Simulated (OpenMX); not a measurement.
Runs of OpenMX 3.8.5 on SiO2. Symmetry: Ama2, No. 40, orthorhombic system. The conventional cell has a = 8.277 Å, b = 8.809 Å, c = 4.962 Å, α = 90.00°, β = 90.00°, γ = 90.00°. Si (site symmetry 1) is surrounded by 4 O at 1.61 Å. O (site symmetry 1) is surrounded by 2 Si at 1.61 Å. O (site symmetry 2) has 2 Si at 1.61 Å as nearest neighbours. O (site symmetry m) has 2 Si at 1.61 Å as nearest neighbours. The cell comes from a database or a generator and needn't be the stable form of this composition.

```csv
task,level,potentials or basis,cell,max SCF cycles,"grid points, held for all volumes",gap on the mesh (eV),pressure (GPa),largest force (eV/Å)
band structure,PBE,"OpenMX 2013 PBE set, Si7.0-s2p2d1, O6.0-s2p2d1, grid cutoff 400 Ry",as given,100,-,6.34,8.2,0.75
single point,PBE,"OpenMX 2013 PBE set, Si7.0-s2p2d1, O6.0-s2p2d1, grid cutoff 400 Ry",as given,100,-,6.34,8.2,0.75
single point,PBE,"OpenMX 2013 PBE set, Si7.0-s2p2d1, O6.0-s2p2d1, grid cutoff 400 Ry","atoms moved at random, drawn with an rms of 0.05 Å",100,-,6.16,9.1,4.21
band structure,LDA,"OpenMX 2013 LDA set, Si7.0-s2p2d1, O6.0-s2p2d1, grid cutoff 400 Ry",as given,100,-,6.20,(a),0.40
```

Alike in all rows: no spin polarisation; k mesh 5 × 7 × 7; smearing fermi-dirac 0.05 eV.

Task: Estimate the missing entries.

Result: (a) 2.1.

Caveats: the basis of atomic orbitals isn't converged, which shifts pressures, moduli and gaps; an odd mesh through Γ misses points on the zone boundary, where band edges often lie (some runs).

Wall times with 12 atoms in the input: PBE single point (2 runs), 4 min each on one thread of AMD EPYC 9R45 (Zen 5); LDA band structure, 5 min on one thread of Arm Neoverse V2; PBE band structure, 6.6 min on one thread of Arm Neoverse V1. Launch command: `openmx SiO2.dat -nt 1 > SiO2.std`. This isn't a like-for-like benchmark. The hosts were shared, so the times are rough.
